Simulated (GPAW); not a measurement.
# SiC (Moissanite 3C) (F-43m) in GPAW: notebook

Aim: see how the results for SiC (Moissanite 3C) move with the level of theory and the settings. Levels: BLYP, MS2. Tasks: band structure.

Program: GPAW 26.7.0. These are calculated values, not measurements. Logs are shortened: lines on timing, memory, paths and dates and some standing lists are left out, and cuts for length are marked. The log counts tension as positive stress, the text compression.

**Experimental background.**

From “Insight into the structural, elastic and electronic properties of a new orthorhombic 6O-SiC polytype”, 2020, pmc:7200658, for a bulk crystal of SiC: band gap 2.4 eV (indirect).

How close the calculation comes is told below.

## Step 1: The crystal as given

It takes space group F-43m (No. 216, cubic). Conventional cell: a = 4.358 Å, b = 4.358 Å, c = 4.358 Å, α = 90.00°, β = 90.00°, γ = 90.00°. Around Si (site symmetry -43m) lie 4 C at 1.89 Å. C (site symmetry -43m) has 4 Si at 1.89 Å as nearest neighbours.

## Step 2: Band structure, BLYP

Input file run.py:

```python
from ase.dft.bandgap import bandgap
from ase.io import read, write
from ase.units import GPa
from gpaw import GPAW, PW, setup_paths

setup_paths.insert(0, '.')

atoms = read('SiC.cif')

calc = GPAW(mode=PW(800),
            xc='BLYP',
            kpts={'size': (10, 10, 10), 'gamma': True},
            occupations={'name': 'fermi-dirac', 'width': 0.05},
            nbands=11,
            convergence={'density': 1e-05, 'energy': 1e-05},
            eigensolver='davidson',
            maxiter=150,
            txt='gpaw.txt')
atoms.calc = calc
energy = atoms.get_potential_energy()
forces = atoms.get_forces()
stress = atoms.get_stress()
calc.write('gs.gpw')
write('result.traj', atoms)
print(f'Energy: {energy:.6f} eV')
print('Forces (eV/A):')
print(forces.round(4))
print('Stress (GPa):', (stress / GPa).round(3))
print('Fermi level:', round(calc.get_fermi_level(), 4), 'eV')
print(f'Gap: {bandgap(calc)[0]:.4f} eV, direct: {bandgap(calc, direct=True)[0]:.4f} eV')

path = atoms.cell.bandpath('GXWKGLUWLK,UX', npoints=60, eps=1e-4)
bs_calc = calc.fixed_density(kpts=path, symmetry='off', nbands=19,
                             convergence={'bands': 'CBM+6.0', 'eigenstates': 1e-6}, txt='bands.txt')
bs = bs_calc.band_structure()
bs.write('bs.json')
print(f'Gap on the path: {bandgap(bs_calc)[0]:.4f} eV')
```

Input file SiC.cif:

```cif
data_SiC
_cell_length_a 3.08157135
_cell_length_b 3.08157135
_cell_length_c 3.08157135
_cell_angle_alpha 60.00000000
_cell_angle_beta 60.00000000
_cell_angle_gamma 60.00000000
_space_group_name_H-M_alt 'P1'
_space_group_name_Hall 'P 1'
_space_group_IT_number 1
loop_
_space_group_symop_operation_xyz
'x,y,z'
loop_
_atom_site_label
_atom_site_type_symbol
_atom_site_symmetry_multiplicity
_atom_site_Wyckoff_symbol
_atom_site_fract_x
_atom_site_fract_y
_atom_site_fract_z
_atom_site_occupancy
Si1 Si 1 a 0.0000000000 0.0000000000 0.0000000000 1
C1 C 1 a 0.7500000000 0.7500000000 0.7500000000 1
```

Potentials or basis: PAW data sets generated in the run's folder for this functional, pw.

On the command line:

```bash
gpaw-setup -f BLYP C Si
OMP_NUM_THREADS=1 python run.py
```

gpaw.txt:

```text
__  _  _
 | _ |_)|_||  |
 |__||  | ||/\| - 26.7.0

Input parameters:
  mode=PW(ecut=800.0),
  convergence={'density': 1e-05, 'energy': 1e-05},
  eigensolver=Davidson(niter=2),
  kpts=MonkhorstPack(size=(10, 10, 10), gamma=True),
  maxiter=150,
  nbands=11,
  occupations=Occupations(name='fermi-dirac', width=0.05),
  xc=XC(name='BLYP')

Diagonalizing LCAO Hamiltonian
Converting LCAO to pw mode

                    C

       Si

Atoms  # Å, Bohr magnetons
|   | symbol |        x |        y |        z |    initial magnetic moments |
|---|--------|----------|----------|----------|-----------------------------|
| 0 |     Si | 0.000000 | 0.000000 | 0.000000 | ( 0.0000,  0.0000,  0.0000) |
| 1 |      C | 4.622357 | 2.668719 | 1.887069 | ( 0.0000,  0.0000,  0.0000) |

Unit cell  # Å
| periodic |        x |        y |        z |  lengths |    angles |
|----------|----------|----------|----------|----------|-----------|
|      yes | 3.081571 | 0.000000 | 0.000000 | 3.081571 | 60.000000 |
|      yes | 1.540786 | 2.668719 | 0.000000 | 3.081571 | 60.000000 |
|      yes | 1.540786 | 0.889573 | 2.516092 | 3.081571 | 60.000000 |

Number of symmetries: 24
Symmetry operations  # r_c * U_cc + t_c -> r_c
|    | kind |            matrix            |
|----|------|------------------------------|
|  0 |  E   |  1, 0, 0,  0, 1, 0,  0, 0, 1 |
|  1 |  σ   |  1, 0, 0,  0, 0, 1,  0, 1, 0 |
|  2 |  σ   |  1, 0,-1,  0, 1,-1,  0, 0,-1 |
|  3 |  C3  |  1, 0,-1,  0, 0,-1,  0, 1,-1 |
|  4 |  C3  |  1,-1, 0,  0,-1, 1,  0,-1, 0 |
|  5 |  σ   |  1,-1, 0,  0,-1, 0,  0,-1, 1 |
|  6 |  σ   |  0, 1, 0,  1, 0, 0,  0, 0, 1 |
|  7 |  C3  |  0, 1, 0,  0, 0, 1,  1, 0, 0 |
|  8 |  C2  |  0, 1,-1,  1, 0,-1,  0, 0,-1 |
|  9 |  S4  |  0, 1,-1,  0, 0,-1,  1, 0,-1 |
| 10 |  C3  |  0, 0, 1,  1, 0, 0,  0, 1, 0 |
| 11 |  σ   |  0, 0, 1,  0, 1, 0,  1, 0, 0 |
| 12 |  S4  |  0, 0,-1,  1, 0,-1,  0, 1,-1 |
| 13 |  C3  |  0, 0,-1,  0, 1,-1,  1, 0,-1 |
| 14 |  S4  |  0,-1, 1,  1,-1, 0,  0,-1, 0 |
| 15 |  C2  |  0,-1, 1,  0,-1, 0,  1,-1, 0 |
| 16 |  C3  |  0,-1, 0,  1,-1, 0,  0,-1, 1 |
| 17 |  S4  |  0,-1, 0,  0,-1, 1,  1,-1, 0 |
| 18 |  S4  | -1, 1, 0, -1, 0, 1, -1, 0, 0 |
| 19 |  C3  | -1, 1, 0, -1, 0, 0, -1, 0, 1 |
| 20 |  C3  | -1, 0, 1, -1, 1, 0, -1, 0, 0 |
| 21 |  S4  | -1, 0, 1, -1, 0, 0, -1, 1, 0 |
| 22 |  σ   | -1, 0, 0, -1, 1, 0, -1, 0, 1 |
| 23 |  C2  | -1, 0, 0, -1, 0, 1, -1, 1, 0 |

BZ-sampling:
  Number of BZ points: 1000
  Number of IBZ points: 47

  Monkhorst-Pack size: [10, 10, 10]
  Monkhorst-Pack shift: [0.05, 0.05, 0.05]

K-points  # in reciprocal-cell coordinates
|     |                                coordinates |     weight |
|-----|--------------------------------------------|------------|
|   0 | (  0.00000000,   0.00000000,   0.00000000) | 0.00100000 |
|   1 | (  0.10000000,   0.10000000,   0.00000000) | 0.00600000 |
|   2 | (  0.10000000,   0.10000000,   0.10000000) | 0.00800000 |
|   3 | (  0.20000000,   0.10000000,   0.10000000) | 0.01200000 |
|   4 | (  0.20000000,   0.20000000,   0.00000000) | 0.00600000 |
|   5 | (  0.20000000,   0.20000000,   0.10000000) | 0.02400000 |
|   6 | (  0.20000000,   0.20000000,   0.20000000) | 0.00800000 |
|   7 | (  0.30000000,   0.20000000,   0.10000000) | 0.02400000 |
|   8 | (  0.30000000,   0.20000000,   0.20000000) | 0.02400000 |
|   9 | (  0.30000000,   0.30000000,   0.00000000) | 0.00600000 |
| ... |                                            |            |
|  46 | (  0.50000000,   0.50000000,   0.50000000) | 0.00400000 |

Plane wave coefficients: 1090
Cutoff: 800.0 eV

Spin-components: 1 (collinear spins)
Bands:           11
Projectors:      10
Spin-degeneracy: 2
Datatype:        complex128

Parallelization:
  kpt:    1
  domain: 1
  band:   1

Density:
  Valence electrons: 8.0
  Components: 1
  Grid points: [21 21 21]
  Charge: 0.0  # |e|

Potential:
  Grid points: [21 21 21]

species:
  Si:
    name:    Silicon
    Z:       14.0
    valence: 4
    core:    10
    charge:  0.0  # [|e|]
    compensation charges:
      type: gauss
      rc: 0.33  # [Å]
      lmax: 2
    cutoffs:
      filter: 1.86  # [Å]
      core: 2.06  # [Å]
    projectors
    | kind |    occ | energy [eV] | rcut [Å] |
    |------|--------|-------------|----------|
    |   3s |  2.000 |     -10.683 |    1.058 |
    |   3p |  2.000 |      -3.928 |    1.058 |
    |    s |        |      16.528 |    1.058 |
    |    p |        |      23.284 |    1.058 |
    |    d |        |       0.000 |    1.058 |

    Using partial waves for Si as LCAO basis

  C:
    name:    Carbon
    Z:       6.0
    valence: 4
    core:    2
    charge:  0.0  # [|e|]
    compensation charges:
      type: gauss
      rc: 0.20  # [Å]
      lmax: 2
    cutoffs:
      filter: 1.14  # [Å]
      core: 1.14  # [Å]
    projectors
    | kind |    occ | energy [eV] | rcut [Å] |
    |------|--------|-------------|----------|
    |   2s |  2.000 |     -13.611 |    0.635 |
    |   2p |  2.000 |      -5.237 |    0.635 |
    |    s |        |      13.600 |    0.635 |
    |    p |        |      21.974 |    0.635 |
    |    d |        |       0.000 |    0.635 |

    Using partial waves for C as LCAO basis

Reference energy: -8919.839942  # eV

eigensolver:
  Davidson
  Converge bands: occupied
  niter=2

density mixing:
  MSR1-Mixer
  Pratt-step length: 0.05
  Maximum mixing coefficient: 0.75
  Old densities: 10
  SVD Regularization: 0.005
  Good broyden scale: 1.0
  Trust region scale: 1.0
  Backstep threshold: 4.0
  History deletion threshold: 6.0
  Fourier metric: weight=20.0, sigma=0.015

occupation numbers:
  Fermi-Dirac:
    width: 0.0500  # eV

poisson solver:
  ecut: 6400.0  # eV

xc functional:
  name: BLYP with 2 nearest neighbor stencil

convergence criteria:
- Maximum integral of absolute [dens]ity change: 1e-05 electrons / valence electron
- Maximum [total energy] change in last 3 cyles: 1e-05 eV / valence electron
- Maximum integral of absolute [eigenst]ate change: 4e-08 eV^2 / valence electron
maximum number of iterations: 150

SCF iterations
|iter     | |      energy | eigst |  dens |
|---------|-|-------------|-------|-------|
|iter:   1| |  -15.447561 | -0.09 |       |
|iter:   2| |  -14.997064 | -2.13 | -0.53 |
|iter:   3| |  -13.509880 | -0.81 | -0.57 |
|iter:   4| |  -13.516569 | -2.72 | -1.29 |
|iter:   5| |  -13.520957 | -3.44 | -1.65 |
|iter:   6| |  -13.521009 | -4.88 | -2.62 |
|iter:   7| |  -13.521016c| -6.21 | -3.13 |
|iter:   8| |  -13.521017c| -7.87c| -3.98 |
|iter:   9| |  -13.521017c| -8.94c| -4.69 |
|iter:  10| |  -13.521017c|-10.56c| -5.57c|

Converged in 10 steps
Energy contributions relative to reference atoms: (reference = -8919.839942)

Energy contributions:
  Kinetic:          17.574845
  Coulomb:         -14.524332
  Zero:             -0.005143
  External:          0.000000
  Xc:              -16.566386
  Entropy:          -0.000000
  Spinorbit:         0.000000
  ----------------------------
  Free energy:     -13.521017
  Extrapolated:    -13.521017

dipole moment: (-11.517481, -6.649621, -4.701992)  # |e|*Ang

Fermi level: 9.513
Eigenvalues  # (at kpt = [0.000, 0.000, 0.000])
| band index |      eig [eV] | occ [0-2] |
|------------|---------------|-----------|
|          0 |        -6.623 |     2.000 |
|          1 |         8.645 |     2.000 |
|          2 |         8.645 |     2.000 |
|          3 |         8.645 |     2.000 |
|          4 |        15.120 |     0.000 |
|          5 |        16.050 |     0.000 |
|          6 |        16.050 |     0.000 |
|          7 |        16.050 |     0.000 |
|          8 |        23.333 |     0.000 |
|          9 |        23.451 |     0.000 |
|         10 |        25.396 |     0.000 |

Gap: 1.697 eV
Transition (v -> c):
  (s=0, k=0, n=3, [0.00, 0.00, 0.00]) -> (s=0, k=41, n=4, [0.50, 0.50, 0.00])
Direct/indirect transitions are different
Direct gap: 4.817 eV
Transition at: (s=0, k=41, n=3, [0.50, 0.50, 0.00])

Forces  # eV/Ang
|        x |        y |       z |
|----------|----------|---------|
| -0.00000 | -0.00000 | 0.00000 |  # Si   0
|  0.00000 | -0.00000 | 0.00000 |  # C    1

Stress tensor  # eV/Ang^3
|         x |         y |         z |
|-----------|-----------|-----------|
| -0.054504 |  0.000000 |  0.000000 |
|  0.000000 | -0.054504 |  0.000000 |
|  0.000000 |  0.000000 | -0.054504 |

# Writing to gs.gpw (mode='')
```

stdout:

```text
Energy: -13.521017 eV
Forces (eV/A):
[[-0. -0.  0.]
 [ 0. -0.  0.]]
Stress (GPa): [-8.733 -8.733 -8.733  0.     0.     0.   ]
Fermi level: 9.5129 eV
Gap: 1.6968 eV, direct: 4.8168 eV
Gap on the path: 1.6968 eV
```

bands.txt:

```text
Diagonalizing LCAO Hamiltonian
Converting LCAO to pw mode
convergence criteria:
- Maximum integral of absolute [eigenst]ate change: 1e-06 eV^2 / valence electron
maximum number of iterations: 150

SCF iterations
|iter     | |      energy | eigst |  dens |
|---------|-|-------------|-------|-------|
|iter:   1| |             | +0.18 |       |
[... 66 lines left out ...]
         [0.41071429, 0.41071429, 0.67857143],
         [0.39285714, 0.39285714, 0.71428571],
         [0.375     , 0.375     , 0.75      ],
         [0.625     , 0.25      , 0.625     ],
         [0.59375   , 0.1875    , 0.59375   ],
         [0.5625    , 0.125     , 0.5625    ],
         [0.53125   , 0.0625    , 0.53125   ],
         [0.5       , 0.        , 0.5       ]])),
  maxiter=150,
  nbands=19,
  occupations=Occupations(name='fermi-dirac', width=0.05),
  symmetry=Symmetry(point_group=False, time_reversal=False),
  xc=XC(name='BLYP')
```

Run time: 39 s. Hardware: 1 thread of Arm Neoverse N1, shared host; peak memory 0.19 GiB.

Results:

* Free energy: -13.5210 eV
* Pressure: 8.7 GPa
* Band gap on the k mesh: 1.70 eV, indirect (least direct gap 4.82 eV)
* Band gap along the path: 1.70 eV, indirect (least direct gap 4.82 eV)

Levels at the corners of the path, in eV from the valence-band top:
```csv
point,band 1,band 2,band 3,band 4,band 5,band 6,band 7,band 8
Γ,-15.27,0.00,0.00,0.00,6.48,7.41,7.41,7.41
X,-10.31,-7.71,-3.12,-3.12,1.70,4.53,14.08,14.08
W,-10.09,-6.98,-4.84,-4.52,5.44,9.49,9.61,10.02
K,-10.32,-7.20,-5.37,-2.54,3.39,7.92,11.95,12.55
Γ,-15.27,0.00,0.00,0.00,6.48,7.41,7.41,7.41
L,-11.76,-8.37,-1.04,-1.04,5.56,7.40,7.40,10.39
U,-10.32,-7.20,-5.37,-2.54,3.39,7.92,11.95,12.55
W,-10.09,-6.98,-4.84,-4.52,5.44,9.49,9.61,10.02
L,-11.76,-8.37,-1.04,-1.04,5.56,7.40,7.40,10.39
K,-10.32,-7.20,-5.37,-2.54,3.39,7.92,11.95,12.55
U,-10.32,-7.20,-5.37,-2.54,3.39,7.92,11.95,12.55
X,-10.31,-7.71,-3.12,-3.12,1.70,4.53,14.08,14.08
```

(Continued in part 2 of 2.)
